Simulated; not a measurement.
input.yaml

```yaml
crystal:
  lattice:
    - [0.0, 5.139666926, 5.139666926]
    - [5.139666926, 0.0, 5.139666926]
    - [5.139666926, 5.139666926, 0.0]
  atoms:
    - { symbol: Cs, position: [0.75, 0.75, 0.75] }
    - { symbol: Cs, position: [0.25, 0.25, 0.25] }
    - { symbol: Li, position: [0.5, 0.5, 0.5] }
    - { symbol: In, position: [0.0, 0.0, 0.0] }
    - { symbol: Cl, position: [0.754050177, 0.245949823, 0.245949823] }
    - { symbol: Cl, position: [0.245949823, 0.245949823, 0.754050177] }
    - { symbol: Cl, position: [0.245949823, 0.754050177, 0.754050177] }
    - { symbol: Cl, position: [0.245949823, 0.754050177, 0.245949823] }
    - { symbol: Cl, position: [0.754050177, 0.245949823, 0.754050177] }
    - { symbol: Cl, position: [0.754050177, 0.754050177, 0.245949823] }
basis:
  ecutwfc: 420
kpoints:
  mp_grid: { grid: [4, 4, 4] }
hamiltonian:
  xc: pbe
scf:
  occupations: { method: gaussian, width: 0.02 }
output:
  forces: true
  stress: true
  eigenvalues: true
  write_density: true
  write_potential: true
  elf: true
  volumetric_format: npy
relax:
  adjacent_minimum: "off"
  f_tol: 0.01
  max_steps: 30
```

Launched with
```bash
dft run input.yaml --threads 2 --pin off --max-ram 5120MiB --backend cpu --events-out ev --progress --plain --runs-dir out
```

Theory: DFT PBE, scalar-relativistic, plane waves, PAW.

Part of what the program printed, abridged:

```
Warning: output.stress: scf.convergence.dr2_threshold = 1e-7 eV (the SCF's general default) is looser than the 1e-9 eV advised for a printed stress (1e-10 eV for each atom of the cell: 10). ...
Pseudopotentials: kind: paw
Pseudopotential: Cs, paw, valence charge 9, recommended cutoff 420 eV (normal)
Pseudopotential: Li, paw, valence charge 3, recommended cutoff 420 eV (normal)
Pseudopotential: In, paw, valence charge 13, recommended cutoff 420 eV (normal)
Pseudopotential: Cl, paw, valence charge 7, recommended cutoff 420 eV (normal)
Functional definition: PBE
Crystal: 10 atoms, lattice volume = 271.541 Å³
Basis set: ecut = 420 eV, 5209 PW (Γ), exchange–correlation on 100×100×100 points (8 copies of the dense FFT grid, shifted against one another)
Bands: 48, of which v1, the nominal top of the filled ones, is band 38 counted from 1 (37 counted from 0)
Symmetry: 48 space group operations
Space group: Fm-3m (ITA 225), of the structure as read, at distance tolerance 6.5e-5 Å
k-points: 8 of 64
Initial density: superposition of atomic densities (neutral atoms: chi_scale 0, normalization atom), corrected by the library's trained network
Initial wavefunctions: pseudopotential atomic-orbital guess
Functional: x = pbe(κ = 0.804, μ = 0.21951497), c = pbe(β = 0.06672455)
SCF iter   1: F=—  HF=-23637.531583 eV  |F-HF|=—  |Δ(HF+E_count)|=         —  Δρ=3.51e-4  dr2=2.34e-4  ethr=1.77e-3  ⟨swp⟩=10.9  Hψ=2106  notcnv=0  defer=3
SCF iter   2: F=—  HF=-23637.530952 eV  |F-HF|=—  |Δ(HF+E_count)|=   6.31e-4  Δρ=2.01e-4  dr2=9.84e-5  ethr=3.08e-7  ⟨swp⟩=3.0  Hψ=1105  notcnv=0  defer=20
SCF iter   3: F=—  HF=-23637.530977 eV  |F-HF|=—  |Δ(HF+E_count)|=   2.48e-5  Δρ=6.72e-5  dr2=1.76e-5  ethr=1.30e-7  ⟨swp⟩=2.0  Hψ=622  notcnv=0  defer=20
SCF iter   4: F=-23637.530982 eV  HF=-23637.530982 eV  |F-HF|=5.12e-7  |Δ(HF+E_count)|=   5.72e-6  Δρ=2.68e-5  dr2=2.42e-6  ethr=2.31e-8  ⟨swp⟩=2.0  Hψ=478  notcnv=0  defer=20
SCF iter   5: F=-23637.530983 eV  HF=-23637.530983 eV  |F-HF|=2.08e-8  |Δ(HF+E_count)|=   3.72e-7  Δρ=5.43e-6  dr2=1.53e-7  ethr=3.18e-9  ⟨swp⟩=2.2  Hψ=594  notcnv=0  defer=20
SCF iter   6: F=-23637.530983 eV  HF=-23637.530983 eV  |F-HF|=4.67e-9  |Δ(HF+E_count)|=   3.22e-8  Δρ=1.80e-6  dr2=1.42e-8  ethr=2.02e-10  ⟨swp⟩=14.1  Hψ=2963  notcnv=0
SCF 1 converged in 6 iterations: F = -23637.530983 eV  dr2 = 1.42e-8
relax step   1: F+E_penalty+E_count = -23637.53098273 eV  Δ(F+E_penalty+E_count) = +0.000e0 eV  max|allowed force component| = 1.626e-1 eV/Å  Δτ_max = 0.0000 Å  (6 SCF iters, dr2 threshold 2.50e-6 eV, accepted)
Initial density: handed on by an earlier stage of this run
Initial wavefunctions: those handed on with the density
SCF iter   1: F=—  HF=-23637.536718 eV  |F-HF|=—  |Δ(HF+E_count)|=         —  Δρ=8.63e-4  dr2=6.19e-4  ethr=7.94e-7  ⟨swp⟩=2.9  Hψ=1368  notcnv=0  defer=26
SCF iter   2: F=—  HF=-23637.536679 eV  |F-HF|=—  |Δ(HF+E_count)|=   3.92e-5  Δρ=4.49e-4  dr2=1.60e-4  ethr=7.94e-7  ⟨swp⟩=1.2  Hψ=424  notcnv=0  defer=26
SCF iter   3: F=—  HF=-23637.536691 eV  |F-HF|=—  |Δ(HF+E_count)|=   1.24e-5  Δρ=5.02e-5  dr2=6.56e-6  ethr=2.11e-7  ⟨swp⟩=2.0  Hψ=366  notcnv=0  defer=26
SCF iter   4: F=-23637.536690 eV  HF=-23637.536690 eV  |F-HF|=1.34e-8  |Δ(HF+E_count)|=   1.23e-6  Δρ=9.82e-6  dr2=3.34e-7  ethr=2.17e-9  ⟨swp⟩=18.9  Hψ=3621  notcnv=0
SCF 2 converged in 4 iterations: F = -23637.536690 eV  dr2 = 3.34e-7
relax step   2: F+E_penalty+E_count = -23637.53668995 eV  Δ(F+E_penalty+E_count) = -5.707e-3 eV  max|allowed force component| = 8.152e-2 eV/Å  Δτ_max = 0.0243 Å  (4 SCF iters, dr2 threshold 1.65e-6 eV, accepted)
SCF iter   1: F=—  HF=-23637.538873 eV  |F-HF|=—  |Δ(HF+E_count)|=         —  Δρ=3.04e-4  dr2=7.19e-5  ethr=9.78e-7  ⟨swp⟩=3.5  Hψ=985  notcnv=0  defer=26
SCF iter   2: F=—  HF=-23637.538723 eV  |F-HF|=—  |Δ(HF+E_count)|=   1.50e-4  Δρ=1.58e-4  dr2=1.86e-5  ethr=9.47e-8  ⟨swp⟩=1.8  Hψ=461  notcnv=0  defer=26
SCF iter   3: F=—  HF=-23637.538724 eV  |F-HF|=—  |Δ(HF+E_count)|=   1.41e-6  Δρ=1.48e-5  dr2=4.68e-7  ethr=2.45e-8  ⟨swp⟩=2.0  Hψ=366  notcnv=0  defer=26
SCF iter   4: F=-23637.538724 eV  HF=-23637.538724 eV  |F-HF|=1.92e-9  |Δ(HF+E_count)|=   4.02e-8  Δρ=2.87e-6  dr2=2.64e-8  ethr=5.47e-10  ⟨swp⟩=16.4  Hψ=3030  notcnv=0
SCF 3 converged in 4 iterations: F = -23637.538724 eV  dr2 = 2.64e-8
relax step   3: F+E_penalty+E_count = -23637.53872411 eV  Δ(F+E_penalty+E_count) = -2.034e-3 eV  max|allowed force component| = 1.232e-3 eV/Å  Δτ_max = 0.0084 Å  (4 SCF iters, dr2 threshold 4.15e-7 eV, accepted)
SCF iter   1: F=—  HF=-23637.538737 eV  |F-HF|=—  |Δ(HF+E_count)|=         —  Δρ=3.10e-6  dr2=1.80e-8  ethr=2.41e-11  ⟨swp⟩=2.0  Hψ=968  notcnv=0
SCF iter   2: F=-23637.538724 eV  HF=-23637.538724 eV  |F-HF|=1.10e-9  |Δ(HF+E_count)|=   1.26e-5  Δρ=1.69e-6  dr2=1.19e-8  ethr=2.36e-11  ⟨swp⟩=9.0  Hψ=2536  notcnv=0
SCF 4 converged in 2 iterations: F = -23637.538724 eV  dr2 = 1.19e-8
relax step   4: F+E_penalty+E_count = -23637.53872411 eV  Δ(F+E_penalty+E_count) = -4.708e-9 eV  max|allowed force component| = 1.228e-3 eV/Å  Δτ_max = 0.0000 Å  (2 SCF iters, accepted)
SCF converged after 2 iterations
Free energy (F): -23637.538724 eV
Harris-Foulkes:  -23637.538724 eV  (|F-HF|=1.10e-9)
Internal energy: -23637.538724 eV  (E = F + TS)
E sigma→0 (E₀):  -23637.538724 eV
Fermi energy:    4.244807 eV
--- Per-component energies (eV) ---
  E_band       = -345.221636
  E_kinetic    = 1520.892182
  E_local      = -3617.688082  (includes V_loc(G=0)·N_el)
  E_nonlocal   = 568.274519
  E_hartree    = 1315.042732
  E_xc         = -1218.852258
  E_vxc        = -1100.404018  (∫ρ·V_xc dr)
  E_paw        = -18270.233609  (= ΣΔE_a)
  E_vpaw       = -346.379290  (= ΣTr[D̂ρ^β])
  E_aug_tail   = 0.000569  (compensation charges beyond the density's cutoff)
  E_ewald      = -3934.974777
  E_smearing   =  0.000000  (= −TS)
--- Forces (eV/Å), atoms counted from 1 ---
  atom   1  Cs     0.00000000     0.00000000     0.00000000
  atom   2  Cs     0.00000000     0.00000000     0.00000000
  atom   3  Li     0.00000000     0.00000000     0.00000000
  atom   4  In     0.00000000     0.00000000     0.00000000
  atom   5  Cl     0.00122821     0.00000000     0.00000000
  atom   6  Cl     0.00000000     0.00000000     0.00122821
  atom   7  Cl    -0.00122821     0.00000000     0.00000000
  atom   8  Cl     0.00000000     0.00122821     0.00000000
  atom   9  Cl     0.00000000    -0.00122821     0.00000000
  atom  10  Cl     0.00000000     0.00000000    -0.00122821
--- Stress (GPa, compression-positive) ---
        1.421168       0.000000       0.000000
        0.000000       1.421168       0.000000
        0.000000       0.000000       1.421168
  P = ⅓ Tr σ = 1.4212 GPa (14.212 kbar)
--- Band table (eV; the first three rows and the last of 8) ---
  k-point 0: bands = ["-41.3852", "-15.7999", "-15.7729", "-10.8472", "-10.8472", "-10.6159", "-10.0883", "-10.0883", "-10.0883", "-10.0321", "-10.0321", "-10.0321", "-9.0737", "-9.0737", "-2.8965", "-2.8965", "-2.8965", "-2.7358", "-2.7358", "-2.7358", "-2.1278", "0.2045", "0.2045", "0.2045", "1.5543", "1.5543", "1.5543", "2.1746", "2.1746", "2.1746", "2.3099", "2.3099", "2.5458", "2.5458", "2.5458", "2.8308", "2.8308", "2.8308", "5.6586", "8.9932", "8.9932", "8.9932", "9.1956", "9.3089", "9.3089", "10.3625", "10.3625", "10.3625"]
  k-point 1: bands = ["-41.3852", "-15.7949", "-15.7759", "-10.8614", "-10.8614", "-10.5725", "-10.1638", "-10.0489", "-10.0489", "-10.0319", "-10.0319", "-10.0318", "-9.1092", "-9.1092", "-2.8431", "-2.8431", "-2.7713", "-2.7235", "-2.7235", "-2.6549", "-1.9653", "-0.0187", "0.3961", "0.3961", "1.3923", "1.5790", "1.5790", "2.0054", "2.0054", "2.0259", "2.0259", "2.0575", "2.2594", "2.5293", "2.5293", "2.6913", "2.6913", "2.7267", "6.0666", "9.1247", "9.6329", "9.6329", "9.7317", "9.7317", "9.7391", "10.7751", "10.7751", "10.7768"]
  k-point 2: bands = ["-41.3852", "-15.7845", "-15.7844", "-10.8749", "-10.8749", "-10.5049", "-10.2630", "-10.0319", "-10.0319", "-10.0316", "-10.0077", "-10.0077", "-9.1471", "-9.1471", "-2.7513", "-2.7513", "-2.7494", "-2.7494", "-2.6046", "-2.6004", "-1.7724", "-0.2491", "0.7203", "0.7203", "1.3175", "1.4826", "1.4826", "1.5120", "1.7569", "1.7569", "1.7857", "1.7857", "2.4373", "2.4944", "2.4944", "2.5298", "2.6211", "2.6211", "6.4445", "9.2415", "10.3709", "10.3709", "10.4176", "10.4719", "10.4719", "10.6060", "11.1330", "11.1330"]
  k-point 7: bands = ["-41.3852", "-15.7837", "-15.7837", "-10.9099", "-10.8657", "-10.4642", "-10.1071", "-10.0986", "-10.0986", "-10.0318", "-10.0317", "-10.0317", "-9.1967", "-9.1197", "-2.6949", "-2.6949", "-2.6803", "-2.6774", "-2.6184", "-2.6160", "-1.6069", "0.1839", "0.3450", "0.3450", "1.2051", "1.2051", "1.5659", "1.6079", "1.8810", "1.9420", "1.9420", "2.0405", "2.0690", "2.0690", "2.2742", "2.3518", "2.5556", "2.5556", "6.8912", "10.2917", "10.4985", "10.4985", "11.0174", "11.0174", "11.1867", "11.1867", "11.2756", "11.3536"]
--- Relaxed structure (4 steps of the walk, 4 accepted, 0 SCFs on fresh bases) ---
  F+E_penalty+E_count = -23637.53872411 eV   max|allowed force component| = 1.228e-3 eV/Å
  atoms:
    - { symbol: Cs, position: [0.74999999, 0.74999999, 0.74999999] }
    - { symbol: Cs, position: [0.24999999, 0.24999999, 0.24999999] }
    - { symbol: Li, position: [0.49999999, 0.49999999, 0.49999999] }
    - { symbol: In, position: [0.0, 0.0, 0.0] }
    - { symbol: Cl, position: [0.75250644, 0.24749355, 0.24749355] }
    - { symbol: Cl, position: [0.24749355, 0.24749355, 0.75250644] }
    - { symbol: Cl, position: [0.24749355, 0.75250644, 0.75250644] }
    - { symbol: Cl, position: [0.24749355, 0.75250644, 0.24749355] }
    - { symbol: Cl, position: [0.75250644, 0.24749355, 0.75250644] }
    - { symbol: Cl, position: [0.75250644, 0.75250644, 0.24749355] }
```

The relaxation met its thresholds.

It took 24 s on 2 threads of AMD EPYC (Zen 3), with other jobs on the host, peak memory 0.64 GiB.